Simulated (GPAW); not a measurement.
Runs of GPAW 26.7.0 on Cu2O (Cuprite). The structure is cubic, space group Pn-3m (No. 224). The conventional cell has a = 4.260 Å, b = 4.260 Å, c = 4.260 Å, α = 90.00°, β = 90.00°, γ = 90.00°. Cu (site symmetry -3m) has 2 O at 1.84 Å as nearest neighbours. Around O (site symmetry -43m) lie 4 Cu at 1.84 Å. 

| task | level | potentials or basis | cell | k mesh | cutoff (eV) | smearing | optimizer | fmax | max steps | convergence | response ecut | gap on the mesh (eV) | pressure (GPa) | relaxed volume (Å³/atom) |
| --- | --- | --- | --- | --- | --- | --- | --- | --- | --- | --- | --- | --- | --- | --- |
| relaxation of cell and atoms | PBEsol+D4 | PAW data sets generated in the run's folder for this functional, pw | relaxed | 6 × 6 × 6 | 800 | fermi-dirac 0.05 eV | LBFGS | 0.02 eV/Å | 100 | density=1e-05 forces=0.0001 | - | (c) | 0.1 | 12.58 |
| dielectric tensor | LDA | the program's PAW data sets (release 1.2.1) made for this functional, pw | as given | 5 × 5 × 5 | 650 | fermi-dirac 0.001 eV | - | - | - | - | 80 eV | 0.54 | - | - |
| relaxation of cell and atoms | RPBE+D3(BJ) | the program's PAW data sets (release 1.2.1) made for this functional, pw | relaxed | 6 × 6 × 6 | 800 | fermi-dirac 0.05 eV | LBFGS | 0.01 eV/Å | 60 | density=1e-05 forces=0.0001 | - | 0.76 | 0.0 | (b) |
| relaxation of cell and atoms | PBEsol+D3(BJ) | PAW data sets generated in the run's folder for this functional, pw | relaxed | 6 × 6 × 6 | 800 | fermi-dirac 0.05 eV | BFGS | 0.05 eV/Å | 40 | density=1e-05 forces=0.0001 | - | (a) | 0.2 | 12.45 |
| dielectric tensor | AM05 | PAW data sets generated in the run's folder for this functional, pw | as given | 5 × 5 × 5 | 650 | fermi-dirac 0.001 eV | - | - | - | - | 80 eV | 0.52 | - | - |

Alike in all rows: no spin polarisation.

Estimate the missing entries.

(a) 0.59; (b) 11.82; (c) 0.57.

Caveats: with these Cu and Au data sets, volumes or pressures lay over 1.5 % or 2 GPa off other programs in two to four cells of ten (some runs); the real-space grid changes only in steps as the cell moves (some runs); the gap is small at this level, which inflates the dielectric constant (some runs); the long-wavelength limit can be off by several per cent where d states take part (some runs); an odd mesh through Γ misses points on the zone boundary, where band edges often lie (some runs).

Runs at the PBE level aren't shown here.

Run times: 5 timed runs behind this (inputs of 6 atoms) took 3.1 to 5.4 min of wall time each (median 4.8 min), on one thread of Arm Neoverse V2. For example: PBEsol+D3(BJ) cell relaxation, 3.1 min; PBEsol+D4 cell relaxation, 3.2 min; RPBE+D3(BJ) cell relaxation, 5 min. Each time covers all that its run computed. The hosts were shared with other jobs.
